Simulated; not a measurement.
**NiPt: the effect of functional**

NiPt:

```xyz
2
Lattice="1.3353 0.7709 4.1725 -1.3353 0.7709 4.1725 0.0000 -1.5419 4.1725" Properties=species:S:1:pos:R:3 pbc="T T T"
Pt    0.0000    0.0000    6.2587
Ni    0.0000    0.0000    0.0000
```

The cell comes from a database or a generator and needn't be the stable form of this composition.

The cell isn't the ideal one: volume scaled by 0.96.

Alike in all runs:

- Program: an electronic-structure code
- Task: single point
- Potentials or basis: built-in PAW
- k mesh: 11 × 11 × 11
- Occupations: fermi-dirac, width 0.05 eV
- Spin: collinear spin, ferromagnetic start
- Starting moments: [0.0, 1.0] μB

```tsv
functional	cutoff	pressure (GPa)	moment (μB)
LDA	420 eV (not typed: the program's choice for these potentials)	-4.0	0.97
PBEsol	420 eV (not typed: the program's choice for these potentials)	?	?
r2SCAN	500 eV (not typed: the program's choice for these potentials)	9.5	1.10
```

Problem. What does the run with functional PBEsol give?

Solution. Pressure 2.6 GPa; moment 1.01 μB.

Caveats: the PAW data sets come from PBE, with cores solved anew for the run's functional, which leaves a small shift of forces and pressure; the magnetic or orbital state may not be the lowest (some runs).

Wall time of the runs with 2 atoms in the input: PBEsol single point, 9.9 s; LDA single point, 12 s; r2SCAN single point, 37 s. They ran on one thread of Intel Xeon at 2.3 GHz. This isn't a like-for-like benchmark. The hosts were shared, so the times are rough. The program was a development build.
